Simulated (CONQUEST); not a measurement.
LiO under changes of volume

One of the cells (8.175 Å³/atom); the others are scaled copies at fixed shape and fractional positions:

```
CELL_PARAMETERS angstrom
2.53812 0.00000 0.00000
0.00000 2.53812 0.00000
0.00000 0.00000 2.53812
ATOMIC_POSITIONS crystal
O 0.00000 0.00000 0.00000
Li 0.50000 0.50000 0.50000
```

The cell comes from a database or a generator and needn't be the stable form of this composition.

```yaml
Program: CONQUEST 1.3
Functional: PBEsol
Potentials_or_basis: PseudoDojo NC PBEsol, DZP, grid of 32 × 32 × 32 points
k_mesh: 10 × 10 × 10
Occupations: fermi-dirac, width 0.05 eV
Spin: no spin polarisation
```

```csv
volume (Å³/atom),energy over the lowest point (meV/atom),pressure (GPa)
7.685,0.00,-2.3
7.848,?,?
8.012,8.11,-5.1
8.175,13.85,-6.2
8.339,21.10,-7.8
8.502,30.01,-9.5
8.666,40.18,-10.2
```

Problem. What does the run at 7.848 Å³/atom give?

Solution. Energy over the lowest point 3.47 meV/atom; pressure -3.9 GPa.

Worked out: A Birch-Murnaghan fit of order 3 (a polynomial in V^(-2/3)) to the other rows has no minimum within the range. It gives 3.46 meV/atom at 7.848 Å³/atom, against the run's 3.47, and -dE/dV = -3.9 GPa, against -3.9.

Energies are extrapolated to zero smearing.

Caveats: the basis of atomic orbitals isn't converged, which shifts pressures, moduli and gaps; an odd number of electrons without spin polarisation forces a metal; a magnetic or distorted state may lie lower.

Run times: 7 timed runs behind this (PBEsol equation of state) needed 3 to 3.4 min of wall time each (median 3.4 min), on one thread of Intel Xeon Platinum 8259CL (Skylake/Cascade Lake). Launch command: `OMP_NUM_THREADS=1 Conquest`. The hosts were shared, so the times are rough.
